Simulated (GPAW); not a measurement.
Here is a GPAW 26.7.0 calculation.

The input run.py:

```python
from ase import Atoms
from ase.filters import FrechetCellFilter
from ase.io import write
from ase.optimize import BFGS
from ase.units import GPa
from gpaw import GPAW, PW, setup_paths

setup_paths.insert(0, '.')

atoms = Atoms(['Al', 'Na', 'O', 'O', 'O'],
              cell=[[3.75438, 0.0, 0.0],
                    [0.0, 3.75438, 0.0],
                    [0.0, 0.0, 3.75438]],
              scaled_positions=[[0.5, 0.5, 0.5],
                                [0.0, 0.0, 0.0],
                                [0.0, 0.5, 0.5],
                                [0.5, 0.0, 0.5],
                                [0.5, 0.5, 0.0]],
              pbc=True)

calc = GPAW(mode=PW(800),
            xc='PBEsol',
            kpts={'size': (7, 7, 7), 'gamma': True},
            occupations={'name': 'fermi-dirac', 'width': 0.05},
            nbands=27,
            convergence={'density': 1e-05, 'forces': 0.0001},
            maxiter=150,
            txt='gpaw.txt')
atoms.calc = calc
opt = BFGS(FrechetCellFilter(atoms, scalar_pressure=20 * GPa), trajectory='relax.traj', logfile='-')
done = opt.run(fmax=0.02, steps=60)
calc.write('gs.gpw')
write('result.traj', atoms)
print('Converged:', done)
print('Cell:', atoms.cell.cellpar().round(4))
print('Volume:', round(atoms.get_volume(), 4))
print(atoms.get_scaled_positions().round(5))
```

Potentials or basis: PAW data sets generated in the run's folder for this functional, pw.

Run with:

```bash
$ gpaw-setup -f PBEsol Al Na O
$ OMP_NUM_THREADS=1 python run.py
```

Question: What does it give for the relaxed volume?

Answer: 9.16 Å³/atom.

Question: What does it give for the relaxed cell?

Answer: a = 3.577 Å, b = 3.577 Å, c = 3.577 Å, α = 90.00°, β = 90.00°, γ = 90.00°.

Question: Estimate the space group after relaxing (to 0.05 Å).

Answer: Pm-3m (No. 221).

Final structure:
```
Al Na O
1.0
     3.57724    0.00000    0.00000
     0.00000    3.57724    0.00000
     0.00000    0.00000    3.57724
Al Na O
1 1 3
Direct
  0.50000 0.50000 0.50000
  0.00000 0.00000 0.00000
  0.00000 0.50000 0.50000
  0.50000 0.00000 0.50000
  0.50000 0.50000 0.00000
```

Caveat: the real-space grid changes only in steps as the cell moves.

Cost: the PBEsol cell relaxation behind this (5 atoms in its input) took 84 s on one thread of Arm Neoverse V1. The host was shared with other jobs.
